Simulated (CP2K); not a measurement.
**AlRh under changes of volume**

One of the cells (13.196 Å³/atom); the others are scaled copies at fixed shape and fractional positions:

```
Rh Al
1.0
     2.97732    0.00000    0.00000
     0.00000    2.97732    0.00000
     0.00000    0.00000    2.97732
Rh Al
1 1
Direct
  0.50000 0.50000 0.50000
  0.00000 0.00000 0.00000
```

The cell comes from a database or a generator and needn't be the stable form of this composition.

```yaml
Program: CP2K 2026.2
Functional: LDA
Potentials_or_basis: GTH_POTENTIALS Rh GTH-PADE-q17, Al GTH-PADE-q3; TZVP-MOLOPT-PBE-GTH basis
Density_cutoff: 6123 eV
k_mesh: 9 × 9 × 9
Occupations: fermi-dirac, width 0.01 eV
Spin: no spin polarisation
```

| volume (Å³/atom) | energy over the lowest point (meV/atom) | pressure (GPa) |
| --- | --- | --- |
| 12.404 | 3.85 | 4.8 |
| 12.668 | 0.00 | -0.1 |
| 12.932 | ? | ? |
| 13.196 | 14.15 | -8.2 |
| 13.460 | 30.55 | -11.7 |
| 13.724 | 52.47 | -14.8 |
| 13.988 | 79.22 | -17.6 |

Question: What does the run at 12.932 Å³/atom give?

Answer: Energy over the lowest point 3.71 meV/atom; pressure -4.4 GPa.

Worked out: A Birch-Murnaghan fit of order 3 (a polynomial in V^(-2/3)) to the other rows has its minimum at 12.67 Å³/atom with B0 = V·E''(V) = 219 GPa and B' = 4.2. It gives 3.70 meV/atom at 12.932 Å³/atom, against the run's 3.71, and -dE/dV = -4.4 GPa, against -4.4.

Energies are extrapolated to zero smearing.

Caveats: the basis of atomic orbitals isn't converged, which shifts pressures, moduli and gaps.

Timing: 7 timed runs behind this (LDA single point; inputs of 2 atoms) needed 41 to 63 s of wall time each (median 46 s), on one thread of Intel Xeon 6975P-C (Granite Rapids). Launch command: `OMP_NUM_THREADS=1 cp2k.psmp -i alrh_eos.inp -o alrh_eos.out`. The hosts were shared with other jobs.
